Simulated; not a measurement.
## TiSe2 under changes of volume

One of the cells (21.671 Å³/atom); the others are scaled copies at fixed shape and fractional positions:

```
Se Ti
1.0
     3.53600    0.00000    0.00000
    -1.76800    3.06227    0.00000
     0.00000    0.00000    6.00400
Se Ti
2 1
Direct
  0.66667 0.33333 0.74480
  0.33333 0.66667 0.25520
  0.00000 0.00000 0.00000
```

| Item | Value |
| --- | --- |
| Program | unnamed code |
| Functional | PBE |
| Potentials or basis | built-in PAW |
| Cutoff | 420 eV (not typed: the program's choice for these potentials) |
| k mesh | 9 × 9 × 5 |
| Occupations | fermi-dirac, width 0.05 eV |
| Spin | no spin polarisation |

| volume (Å³/atom) | energy over the lowest point (meV/atom) | pressure (GPa) | largest force (eV/Å) |
| --- | --- | --- | --- |
| 20.371 | 36.42 | 7.4 | 0.744 |
| 20.804 | 19.33 | 5.2 | 0.503 |
| 21.237 | ? | ? | ? |
| 21.671 | 1.65 | 1.5 | 0.072 |
| 22.104 | 0.00 | -0.2 | 0.122 |
| 22.538 | 2.52 | -1.6 | 0.302 |
| 22.971 | 8.81 | -3.0 | 0.470 |

What does the run at 21.237 Å³/atom give?

Energy over the lowest point 7.93 meV/atom; pressure 3.3 GPa; largest force 0.280 eV/Å.

Worked out: A Birch-Murnaghan fit of order 3 (a polynomial in V^(-2/3)) to the other rows has its minimum at 22.05 Å³/atom with B0 = V·E''(V) = 79 GPa and B' = 4.2 at fixed shape and positions, which overstates the stiffness. It gives 7.93 meV/atom at 21.237 Å³/atom, against the run's 7.93, and -dE/dV = 3.2 GPa, against 3.3.

Energies are extrapolated to zero smearing.

Caveats: this functional lacks dispersion, which binds the layers, so the pressure and a relaxed spacing across them are unreliable.

Cost: 7 timed runs behind this (PBE single point; inputs of 3 atoms) took 4.3 to 6.7 s of wall time each (median 4.8 s), on 2 threads of Intel Xeon at 2.5 GHz (Skylake/Cascade Lake). Launch command: `dft run input.yaml --threads 2 --pin off --max-ram 5120MiB --backend cpu --events-out ev --progress --plain --runs-dir out`. The hosts were shared with other jobs. The program was a development build.
